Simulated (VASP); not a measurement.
# LaSe (Fm-3m) in VASP: single point with PBE

Aim: the single point of LaSe with PBE.

Program: VASP 6.6.1. These are calculated values, not measurements. Logs are shortened: lines on timing, memory, paths and dates and some standing lists are left out, and cuts for length are marked.

### 1 The crystal as given

The structure is cubic, space group Fm-3m (No. 225). Conventional cell: a = 6.141 Å, b = 6.141 Å, c = 6.141 Å, α = 90.00°, β = 90.00°, γ = 90.00°. La (site symmetry m-3m) is surrounded by 6 Se at 3.07 Å. Around Se (site symmetry m-3m) lie 6 La at 3.07 Å.

### 2 Single point, PBE

INCAR

```
SYSTEM = LaSe
PREC = Accurate
ENCUT = 520
EDIFF = 1E-6
ISMEAR = -1
SIGMA = 0.0261
LREAL = .FALSE.
LASPH = .TRUE.
NELM = 100
ALGO = Normal
ISIF = 2
LWAVE = .FALSE.
LCHARG = .FALSE.
GGA = PE
NBANDS = 16
```

KPOINTS

```
Automatic mesh
0
G
  10 10 10
  0 0 0
```

POSCAR

```
LaSe
1.0
    0.0000000000      3.0707090000      3.0707090000
    3.0707090000      0.0000000000      3.0707090000
    3.0707090000      3.0707090000      0.0000000000
La Se
1 1
Direct
    0.0000000000      0.0000000000      0.0000000000
    0.5000000000      0.5000000000      0.5000000000
```

Potentials or basis: VASP PAW PBE potentials, release 64 (La, Se).

Launch:

```sh
cat potpaw_PBE.64/La/POTCAR potpaw_PBE.64/Se/POTCAR > POTCAR
mpirun -np 1 vasp_std > vasp.out
```

OUTCAR:

```text
SYSTEM = LaSe
   PREC = Accurate
   ENCUT = 520
   EDIFF = 1E-6
   ISMEAR = -1
   LREAL = .FALSE.
   LASPH = .TRUE.
   NELM = 100
   ISIF = 2
   GGA = PE

 ion  position               nearest neighbor table
   1  0.000  0.000  0.000-   2 3.07   2 3.07   2 3.07   2 3.07   2 3.07   2 3.07
   2  0.500  0.500  0.500-   1 3.07   1 3.07   1 3.07   1 3.07   1 3.07   1 3.07

  LATTYP: Found a face centered cubic cell.
 ALAT       =     6.1414180000

  Lattice vectors:

 A1 = (   0.0000000000,   3.0707090000,   3.0707090000)
 A2 = (   3.0707090000,   0.0000000000,   3.0707090000)
 A3 = (   3.0707090000,   3.0707090000,   0.0000000000)

Analysis of symmetry for initial positions (statically):
=====================================================================
 Subroutine PRICEL returns:
 Original cell was already a primitive cell.

 Routine SETGRP: Setting up the symmetry group for a
 face centered cubic supercell.

 Subroutine GETGRP returns: Found 48 space group operations
 (whereof 48 operations were pure point group operations)
 out of a pool of 48 trial point group operations.

The static configuration has the point symmetry O_h .

Analysis of symmetry for dynamics (positions and initial velocities):
=====================================================================
 Subroutine PRICEL returns:
 Original cell was already a primitive cell.

 Routine SETGRP: Setting up the symmetry group for a
 face centered cubic supercell.

 Subroutine GETGRP returns: Found 48 space group operations
 (whereof 48 operations were pure point group operations)
 out of a pool of 48 trial point group operations.

The dynamic configuration has the point symmetry O_h .

 Subroutine INISYM returns: Found 48 space group operations
 (whereof 48 operations are pure point group operations),
 and found     1 'primitive' translations

----------------------------------------------------------------------------------------

                                     Primitive cell

  volume of cell :      57.9090

  direct lattice vectors                    reciprocal lattice vectors
     0.000000000  3.070709000  3.070709000    -0.162828845  0.162828845  0.162828845
     3.070709000  0.000000000  3.070709000     0.162828845 -0.162828845  0.162828845
     3.070709000  3.070709000  0.000000000     0.162828845  0.162828845 -0.162828845

  length of vectors
     4.342638314  4.342638314  4.342638314     0.282027833  0.282027833  0.282027833

  position of ions in fractional coordinates (direct lattice)
     0.000000000  0.000000000  0.000000000
     0.500000000  0.500000000  0.500000000

  ion indices of the primitive-cell ions
   primitive index   ion index
                 1           1
                 2           2

----------------------------------------------------------------------------------------

 KPOINTS: Automatic mesh

Automatic generation of k-mesh.
 Grid dimensions read from file:
 generate k-points for:   10   10   10

 Generating k-lattice:

  Cartesian coordinates                     Fractional coordinates (reciprocal lattice)
    -0.016282885  0.016282885  0.016282885     0.100000000  0.000000000  0.000000000
     0.016282885 -0.016282885  0.016282885     0.000000000  0.100000000  0.000000000
     0.016282885  0.016282885 -0.016282885     0.000000000  0.000000000  0.100000000

  Length of vectors
     0.028202783  0.028202783  0.028202783

  Shift w.r.t. Gamma in fractional coordinates (k-lattice)
     0.000000000  0.000000000  0.000000000

 Subroutine IBZKPT returns following result:
 ===========================================

 Found     47 irreducible k-points:

 Following reciprocal coordinates:
            Coordinates               Weight
  0.000000  0.000000  0.000000      1.000000
  0.100000  0.000000  0.000000      8.000000
  0.200000  0.000000  0.000000      8.000000
  0.300000  0.000000  0.000000      8.000000
  0.400000  0.000000  0.000000      8.000000
  0.500000  0.000000  0.000000      4.000000
[... 16 lines left out ...]
  0.300000  0.300000  0.000000      6.000000
  0.400000  0.300000  0.000000     24.000000
 [... further k-points ...]
   k-points           NKPTS =     47   k-points in BZ     NKDIM =     47   number of bands    NBANDS=     16
   number of dos      NEDOS =    301   number of ions     NIONS =      2
   total plane-waves  NPLWV =  32768
   dimension x,y,z NGX =    32 NGY =   32 NGZ =   32
   dimension x,y,z NGXF=    64 NGYF=   64 NGZF=   64
   ions per type =               1   1
   NGX,Y,Z   is equivalent  to a cutoff of  12.25, 12.25, 12.25 a.u.
   NGXF,Y,Z  is equivalent  to a cutoff of  24.50, 24.50, 24.50 a.u.
 SYSTEM =  LaSe
   PREC   = accura    normal or accurate (medium, high low for compatibility)
   ISTART =      0    job   : 0-new  1-cont  2-samecut
   ICHARG =      2    charge: 1-file 2-atom 10-const
   ISPIN  =      1    spin polarized calculation?
   LNONCOLLINEAR =      F non collinear calculations
   LSORBIT =      F    spin-orbit coupling
   LASPH  =      T    aspherical Exc in radial PAW
   ENCUT  =  520.0 eV  38.22 Ry    6.18 a.u.   8.07  8.07  8.07*2*pi/ulx,y,z
   NELM   =    100;   NELMIN=  2; NELMDL= -5     # of ELM steps
   EDIFF  = 0.1E-05   stopping-criterion for ELM
   LREAL  =      F    real-space projection
   EDIFFG = 0.1E-04   stopping-criterion for IOM
   NSW    =      0    number of steps for IOM
   IBRION =     -1    ionic relax: 0-MD 1-quasi-New 2-CG
   NFREE  =      0    steps in history (QN), initial steepest desc. (CG)
   ISIF   =      2    stress and relaxation
   ISYM   =      2    0-nonsym 1-usesym 2-fastsym
   POTIM  = 0.5000    time-step for ionic-motion
   TEBEG  =    0.0;   TEEND  =   0.0 temperature during run
   PSTRESS=    0.0 pullay stress
   NELECT =      17.0000    total number of electrons
   NUPDOWN=      -1.0000    fix difference up-down
   EMIN   =  10.00;   EMAX   =-10.00  energy-range for DOS
   EFERMI =   0.00;   METHOD = LEGACY
   ISMEAR =    -1;   SIGMA  =   0.03  broadening in eV -4-tet -1-fermi 0-gaus
   EFERMI_NEDOS =   21; number of points for ismear=-14 and -15
   IALGO  =     38    algorithm
   IMIX   =      4    mixing-type and parameters
     AMIX     =   0.40;   BMIX     =  1.00
     AMIX_MAG =   1.60;   BMIX_MAG =  1.00
  volume/ion in A,a.u.               =      28.95       195.39
  Fermi-wavevector in a.u.,A,eV,Ry     =   1.088034  2.056086 16.106822  1.183818
  Thomas-Fermi vector in A             =   2.224207
   LORBIT       =      0    0 simple, 1 ext, 2 COOP (PROOUT), +10 PAW based schemes
   GGA     = PE    functional components
   LHFCALC =     F    Hartree Fock is set to
   AEXX    =    0.0000 exact exchange contribution
   IVDW    =     0    specifies the selected vdW correction
   LEPSILON=     F    determine dielectric tensor
   LRPA    =     F    only Hartree local field effects (RPA)
 non-spin polarized calculation
  energy-cutoff  :      520.00
  volume of cell :       57.91
 maximum number of plane-waves:      1588
   NGX = 17   NGY = 17   NGZ = 17

 number of electron      17.0000002 magnetization

 Free energy of the ion-electron system (eV)
  ---------------------------------------------------
  ext. energy  EPLUGINS =         0.00000000
  ---------------------------------------------------
  free energy    TOTEN  =       -12.37655128 eV

  energy without entropy =      -12.37407406  energy(sigma->0) =      -12.37531267

 E-fermi :   7.7094     XC(G=0):  -9.6985

 val. band max:        7.7071284877   @ k =  -0.1000   0.1000   0.0000
 cond. band min:       7.7734481298   @ k =   0.1000   0.0000   0.0000
 fundamental gap:      0.0663196421
 Fermi energy:         7.7093622136

 k-point     1 :       0.0000    0.0000    0.0000
  band No.  band energies     occupation
      1     -25.7249      2.00000
      2      -9.3121      2.00000
      3      -9.3121      2.00000
      4      -9.3121      2.00000
      5      -6.3947      2.00000
      6       4.7283      2.00000
[... 8 lines left out ...]
     15       8.7784      0.00000
     16       9.3177      0.00000

 k-point     2 :       0.1000    0.0000    0.0000
  band No.  band energies     occupation
      1     -25.7211      2.00000
      2      -9.4129      2.00000
      3      -9.3152      2.00000
      4      -9.3152      2.00000
      5      -6.2660      2.00000
      6       4.3416      2.00000
[... 8 lines left out ...]
     15       8.9859      0.00000
     16       9.3191      0.00000

 k-point     3 :       0.2000    0.0000    0.0000
  band No.  band energies     occupation
      1     -25.7109      2.00000
      2      -9.6462      2.00000
      3      -9.3234      2.00000
      4      -9.3234      2.00000
      5      -5.9568      2.00000
      6       3.5692      2.00000
[... 8 lines left out ...]
     15       9.3221      0.00000
     16       9.4405      0.00000

 k-point     4 :       0.3000    0.0000    0.0000
  band No.  band energies     occupation
      1     -25.6983      2.00000
      2      -9.8926      2.00000
      3      -9.3334      2.00000
      4      -9.3334      2.00000
      5      -5.6101      2.00000
      6       2.8360      2.00000
[... 8 lines left out ...]
     15       9.3262      0.00000
     16       9.6657      0.00000

 k-point     5 :       0.4000    0.0000    0.0000
  band No.  band energies     occupation
      1     -25.6880      2.00000
      2     -10.0688      2.00000
      3      -9.3414      2.00000
      4      -9.3414      2.00000
      5      -5.3462      2.00000
      6       2.3322      2.00000
[... 8 lines left out ...]
     15       9.3294      0.00000
     16      10.0200      0.00000

 k-point     6 :       0.5000    0.0000    0.0000
  band No.  band energies     occupation
      1     -25.6840      2.00000
      2     -10.1319      2.00000
      3      -9.3444      2.00000
      4      -9.3444      2.00000
      5      -5.2478      2.00000
      6       2.1532      2.00000
[... 8 lines left out ...]
     15       9.3307      0.00000
     16      10.2173      0.00000

 k-point     7 :       0.1000    0.1000    0.0000
  band No.  band energies     occupation
      1     -25.7198      2.00000
      2      -9.4156      2.00000
      3      -9.3289      2.00000
      4      -9.3289      2.00000
      5      -6.2363      2.00000
      6       4.0140      2.00000
[... 8 lines left out ...]
     15       9.2143      0.00000
     16       9.3418      0.00000

 k-point     8 :       0.2000    0.1000    0.0000
  band No.  band energies     occupation
      1     -25.7118      2.00000
      2      -9.5823      2.00000
      3      -9.3455      2.00000
      4      -9.3340      2.00000
      5      -6.0217      2.00000
      6       3.4644      2.00000
[... 8 lines left out ...]
     15       9.3324      0.00000
     16       9.3930      0.00000

 k-point     9 :       0.3000    0.1000    0.0000
  band No.  band energies     occupation
      1     -25.7000      2.00000
      2      -9.8067      2.00000
      3      -9.3587      2.00000
      4      -9.3424      2.00000
      5      -5.7314      2.00000
      6       2.9518      2.00000
[... 8 lines left out ...]
     15       9.3235      0.00000
     16       9.4960      0.00000
[... 172 lines left out ...]
 k-point    19 :       0.5000    0.2000    0.0000
  band No.  band energies     occupation
      1     -25.6797      2.00000
      2      -9.9662      2.00000
      3      -9.4556      2.00000
      4      -9.3944      2.00000
      5      -5.5732      2.00000
      6       2.7603      2.00000
[... 8 lines left out ...]
     15       9.3000      0.00000
     16       9.6149      0.00000

 k-point    20 :      -0.4000    0.2000    0.0000
  band No.  band energies     occupation
      1     -25.6789      2.00000
      2      -9.9865      2.00000
      3      -9.4865      2.00000
      4      -9.3727      2.00000
      5      -5.5033      2.00000
      6       2.6066      2.00000
[... 8 lines left out ...]
     15       9.2896      0.00000
     16       9.8062      0.00000

 k-point    21 :      -0.3000    0.2000    0.0000
  band No.  band energies     occupation
      1     -25.6843      2.00000
      2      -9.9386      2.00000
      3      -9.4871      2.00000
      4      -9.3455      2.00000
      5      -5.5236      2.00000
      6       2.5836      2.00000
[... 8 lines left out ...]
     15       9.2881      0.00000
     16       9.9049      0.00000

 k-point    22 :      -0.2000    0.2000    0.0000
  band No.  band energies     occupation
      1     -25.6940      2.00000
      2      -9.8472      2.00000
      3      -9.4447      2.00000
      4      -9.3234      2.00000
      5      -5.6370      2.00000
      6       2.7710      2.00000
[... 8 lines left out ...]
     15       9.2974      0.00000
     16       9.6205      0.00000

 k-point    23 :       0.3000    0.3000    0.0000
  band No.  band energies     occupation
      1     -25.6898      2.00000
      2      -9.7299      2.00000
      3      -9.4265      2.00000
      4      -9.4265      2.00000
      5      -5.9395      2.00000
      6       3.0286      2.00000
[... 8 lines left out ...]
     15       9.5024      0.00000
     16       9.5024      0.00000

 k-point    24 :       0.4000    0.3000    0.0000
  band No.  band energies     occupation
      1     -25.6818      2.00000
      2      -9.7791      2.00000
      3      -9.4618      2.00000
      4      -9.4431      2.00000
      5      -5.9490      2.00000
      6       3.2032      2.00000
[... 8 lines left out ...]
     15       9.3836      0.00000
     16       9.5211      0.00000

 [... further k-points ...]

------------------------ aborting loop because EDIFF is reached ----------------------------------------

  FORCE on cell =-STRESS in cart. coord.  units (eV):
  Direction    XX          YY          ZZ          XY          YZ          ZX
  --------------------------------------------------------------------------------------
  -------------------------------------------------------------------------------------
  Total       -0.4375144     -0.4375144     -0.4375144      0.0000000      0.0000000     -0.0000000
  in kB      -12.1047828    -12.1047828    -12.1047828      0.0000000      0.0000000     -0.0000000
  external PRESSURE =     -12.1047828 kB  Pullay stress =       0.0000000 kB

 VOLUME and BASIS-vectors are now :
 -----------------------------------------------------------------------------
  energy-cutoff  :      520.00
  volume of cell :       57.91
      direct lattice vectors                 reciprocal lattice vectors
     0.000000000  3.070709000  3.070709000    -0.162828845  0.162828845  0.162828845
     3.070709000  0.000000000  3.070709000     0.162828845 -0.162828845  0.162828845
     3.070709000  3.070709000  0.000000000     0.162828845  0.162828845 -0.162828845

 POSITION                                       TOTAL-FORCE (eV/Angst)
 -----------------------------------------------------------------------------------
      0.00000      0.00000      0.00000         0.000000     -0.000000     -0.000000
      3.07071      3.07071      3.07071        -0.000000      0.000000      0.000000
 -----------------------------------------------------------------------------------
    total drift:                                0.000000     -0.000000     -0.000000

  FREE ENERGIE OF THE ION-ELECTRON SYSTEM (eV)
  ---------------------------------------------------
  free  energy   TOTEN  =       -12.3765512822 eV

  energy  without entropy=      -12.3740740603  energy(sigma->0) =      -12.37531267
```

It took 25 s on 1 thread of Intel Xeon Platinum 8488C (Sapphire Rapids), shared host; peak memory 0.21 GiB.

Results:

```yaml
Free_energy: -12.3766 eV
Pressure: -1.2 GPa
Band_gap_on_the_k_mesh: none (metal or under the smearing width)
```

The run has no spin-orbit coupling, so splittings on La are missing.
